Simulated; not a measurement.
## Point defect: Ta interstitial in NaTaO₃

Computed with DFT PBE, scalar-relativistic, plane waves, PAW. Settings: 420 eV cutoff, 2×2×2 k-mesh, shifted by half a step, Gaussian smearing of 0.01 eV, collinear spin.

Host crystal, relaxed:

```yaml
crystal:
  lattice:
    - [3.97691, 0.00000, 0.00000]
    - [0.00000, 3.97691, 0.00000]
    - [0.00000, 0.00000, 3.97691]
  atoms:
    - { symbol: Na, position: [0.00000, 0.00000, 0.00000] }
    - { symbol: Ta, position: [0.50000, 0.50000, 0.50000] }
    - { symbol: O, position: [0.50000, 0.00000, 0.50000] }
    - { symbol: O, position: [0.00000, 0.50000, 0.50000] }
    - { symbol: O, position: [0.50000, 0.50000, 0.00000] }
```

Supercell of 40 atoms, rows in host cell vectors: 2 0 0; 0 0 -2; 0 2 0. Atoms relax at the host's cell, keeping the symmetry that the supercell leaves at the site. The cell is small, so energies carry finite-size errors of tenths of an eV. The host's Kohn–Sham gap is 2.33 eV. Atoms are taken from and returned to the elements' standard states.

Spin-orbit coupling is left out, which matters for the bands and energies of heavy elements.

Defect: Ta interstitial set at (0.250, 0.250, 0.250) of the host cell. In charge 0 some atom moved by up to 1.0 Å, so the relaxed defect can differ in kind from the start. Before relaxation its nearest neighbours are 1 Ta at 1.72 Å, 3 O at 1.72 Å, 1 Na at 1.72 Å.

| charge | E_f at the valence band top (eV) | moment (μB) | largest move (Å) | atoms near the site |
| --- | --- | --- | --- | --- |
| 0 | 7.86 | 1.00 | 1.01 | 3 O at 2.02 Å, 1 Ta at 2.43 Å, 1 Na at 2.52 Å |

Run times: 5 of the runs behind this took 2.2 s to 3.3 min of wall time each (median 5.4 s), on 1 to 4 threads of Intel Xeon 6975P-C (Granite Rapids), where recorded. Among them: PBE single point (40 atoms), 2.5 s on 4 threads; PBE relaxation (41 atoms), 3.3 min on 4 threads. Each time covers all that its run computed. Some machines were shared with other jobs. The program was a development build.
